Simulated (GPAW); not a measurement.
## Cu2Se in GPAW: convergence with k mesh

Input of the first run (k mesh 2 × 2 × 2); the others differ in this setting and in those tied to it:

The input run.py:

```python
from ase.dft.bandgap import bandgap
from ase.io import read, write
from ase.units import GPa
from gpaw import GPAW, PW

atoms = read('POSCAR')

calc = GPAW(mode=PW(600),
            xc='PBE',
            kpts={'size': (2, 2, 2), 'gamma': True},
            occupations={'name': 'fermi-dirac', 'width': 0.05},
            nbands=28,
            convergence={'density': 1e-05, 'energy': 1e-05},
            maxiter=100,
            txt='gpaw.txt')
atoms.calc = calc
energy = atoms.get_potential_energy()
forces = atoms.get_forces()
stress = atoms.get_stress()
calc.write('gs.gpw')
write('result.traj', atoms)
print(f'Energy: {energy:.6f} eV')
print('Forces (eV/A):')
print(forces.round(4))
print('Stress (GPa):', (stress / GPa).round(3))
print('Fermi level:', round(calc.get_fermi_level(), 4), 'eV')
print(f'Gap: {bandgap(calc)[0]:.4f} eV, direct: {bandgap(calc, direct=True)[0]:.4f} eV')
```

File POSCAR:

```
Cu2Se
1.0
    0.0000000000      2.9010090000      2.9010090000
    2.9010090000      0.0000000000      2.9010090000
    2.9010090000      2.9010090000      0.0000000000
Se Cu
1 2
Direct
    0.0000000000      0.0000000000      0.0000000000
    0.2500000000      0.2500000000      0.2500000000
    0.7500000000      0.7500000000      0.7500000000
```

Potentials or basis: GPAW PAW data sets (gpaw-data 1.2.1), pw.

Run with:

```sh
$ OMP_NUM_THREADS=1 python run.py
```

The cell comes from a database or a generator and needn't be the stable form of this composition.

Hardware: 1 thread of Arm Neoverse V2, on a shared host.

Q: The values tried are 2 × 2 × 2, 3 × 3 × 3, 4 × 4 × 4, 5 × 5 × 5, 6 × 6 × 6, 7 × 7 × 7, 9 × 9 × 9, 11 × 11 × 11, loosest first. From which on does the energy stay within 1 meV/atom of the tightest run that finished?

A: From 9 × 9 × 9 on.

```csv
k mesh,"energy less the tightest run, at zero smearing (meV/atom)",pressure (GPa),SCF cycles,CPU time (s),peak memory (GiB)
2 × 2 × 2,489.39,8.15,11,4.9,0.15
3 × 3 × 3,133.51,3.30,12,6,0.15
4 × 4 × 4,47.20,2.48,11,8.9,0.15
5 × 5 × 5,19.07,2.23,11,10,0.16
6 × 6 × 6,8.56,2.13,11,15,0.16
7 × 7 × 7,4.10,2.09,10,17,0.16
9 × 9 × 9,0.96,2.07,10,28,0.18
11 × 11 × 11,0.00,2.07,10,43,0.2
```

Against the tightest run, the pressure stays within 0.1 GPa from 6 × 6 × 6 on. Meshes of other sizes hit other points, so gaps and Fermi surfaces needn't settle smoothly. The tightest run that finished is the yardstick and may itself not be fully converged.

Caveat, for the tightest run too: with these Cu and Au data sets, volumes or pressures lay over 1.5 % or 2 GPa off other programs in two to four cells of ten; the run has no spin polarisation.
